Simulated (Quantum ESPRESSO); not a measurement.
Crystal: CuPd.

```
Pd Cu
1.0
     1.51733   -2.19697    0.00000
     1.51733    2.19697    0.00000
     0.00000    0.00000    4.18800
Pd Cu
1 1
Direct
  0.50000 0.50000 0.50000
  0.00000 0.00000 0.00000
```

The cell comes from a database or a generator and needn't be the stable form of this composition.

```yaml
Program: Quantum ESPRESSO 7.5
Task: single point
Functional: PBEsol
Potentials_or_basis: GBRV 1.5 PBEsol
Cutoff: 762 eV
Density_cutoff: 6095 eV
k_mesh: 11 × 11 × 7
Occupations: fermi-dirac, width 0.05 eV
Spin: no spin polarisation
```

On this cell: pressure -8.2 GPa; largest force under 0.003 eV/Å; band gap on the k mesh none (metal or under the smearing width).

The same run follows on a disturbed copy (atoms moved at random, drawn with an rms of 0.05 Å):

```
Pd Cu
1.0
     1.51733   -2.19697    0.00000
     1.51733    2.19697    0.00000
     0.00000    0.00000    4.18800
Pd Cu
1 1
Direct
  0.49716 0.48893 0.49977
  0.00298 0.02827 0.00681
```

**Question.** What does the disturbed cell give?

**Answer.** The energy (extrapolated to zero smearing) moves by +5.1 meV/atom; pressure -7.9 GPa; largest force 0.321 eV/Å; band gap on the k mesh none (metal or under the smearing width).

Forces in eV/Å, atoms in the order of the input:
```
Pd   0.238 -0.026  0.214
Cu  -0.238  0.026 -0.214
```

Stress tensor (GPa, compression positive):
```
-7.95 -0.09  0.34
-0.09 -8.33 -0.02
 0.34 -0.02 -7.40
```

Cost: of two timed runs behind this (PBEsol single point; inputs of 2 atoms), the shorter needed 21 s of wall time and the longer 44 s, on 2 MPI ranks of AMD EPYC 9R45 (Zen 5). Launch command of the longer: `OMP_NUM_THREADS=1 mpirun -n 2 pw.x -nk 2 -in pw.in > pw.out`. The hosts were shared with other jobs, which can slow a run.
